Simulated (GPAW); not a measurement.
Wanted: an ASE script for a GPAW 26.7.0 run.

- Task: relaxation of cell and atoms
- Functional: PBE
- Potentials or basis: GPAW PAW data sets (gpaw-data 1.2.1)
- Cutoff: 600 eV
- Basis: pw
- k mesh: 6 × 6 × 3
- Occupations: fermi-dirac, width 0.05 eV
- Spin: no spin polarisation
- Maxiter: 150
- Optimizer: FIRE
- Fmax: 0.02 eV/Å
- Max steps: 40
- Convergence: density=1e-06 energy=1e-06 eigenstates=1e-10

The structure of GaP lies in GaP.cif:

```cif
data_GaP
_cell_length_a 3.84171888
_cell_length_b 3.84171888
_cell_length_c 6.33293273
_cell_angle_alpha 90.00000000
_cell_angle_beta 90.00000000
_cell_angle_gamma 120.00000000
_space_group_name_H-M_alt 'P1'
_space_group_name_Hall 'P 1'
_space_group_IT_number 1
loop_
_space_group_symop_operation_xyz
'x,y,z'
loop_
_atom_site_label
_atom_site_type_symbol
_atom_site_symmetry_multiplicity
_atom_site_Wyckoff_symbol
_atom_site_fract_x
_atom_site_fract_y
_atom_site_fract_z
_atom_site_occupancy
Ga1 Ga 1 a 0.3333333333 0.6666666667 0.0000544900 1
Ga2 Ga 1 a 0.6666666667 0.3333333333 0.5000544900 1
P1 P 1 a 0.3333333333 0.6666666667 0.3739455100 1
P2 P 1 a 0.6666666667 0.3333333333 0.8739455100 1
```

Measurements of this composition are mostly on another form, of space group No. 216.

The input as run:

run.py

```python
from ase.filters import FrechetCellFilter
from ase.io import read, write
from ase.optimize import FIRE
from gpaw import GPAW, PW

atoms = read('GaP.cif')

calc = GPAW(mode=PW(600),
            xc='PBE',
            kpts={'size': (6, 6, 3), 'gamma': True},
            occupations={'name': 'fermi-dirac', 'width': 0.05},
            nbands=18,
            convergence={'density': 1e-06, 'energy': 1e-06, 'eigenstates': 1e-10},
            maxiter=150,
            txt='gpaw.txt')
atoms.calc = calc
opt = FIRE(FrechetCellFilter(atoms), trajectory='relax.traj', logfile='-')
done = opt.run(fmax=0.02, steps=40)
calc.write('gs.gpw')
write('result.traj', atoms)
print('Converged:', done)
print('Cell:', atoms.cell.cellpar().round(4))
print('Volume:', round(atoms.get_volume(), 4))
print(atoms.get_scaled_positions().round(5))
```

Potentials or basis: GPAW PAW data sets (gpaw-data 1.2.1), pw.

The run is started by

```console
$ OMP_NUM_THREADS=1 python run.py
```

It gave:

The relaxed volume is 21.33 Å³/atom, the relaxed cell is a = 3.910 Å, b = 3.910 Å, c = 6.443 Å, α = 90.00°, β = 90.00°, γ = 120.00° and the space group after relaxing (to 0.05 Å) is P6_3mc (No. 186). The energy gained by relaxing is 14.6 meV/atom and the ionic steps are 6. The pressure after relaxing is -0.1 GPa, the largest force after relaxing is 0.015 eV/Å and the band gap on the k mesh is 1.27 eV, direct.

Caveat: the data sets keep Ga 3d, Li 1s and Be 1s frozen, and some such compounds lay over 1.5 % in volume off other programs; the real-space grid changes only in steps as the cell moves; an odd mesh through Γ misses points on the zone boundary, where band edges often lie.

Wall time 100 s on 1 thread of Intel(R) Xeon(R) Platinum 8259CL CPU @ 2.50GHz (Skylake/Cascade Lake) (shared host), peak memory 0.21 GiB.
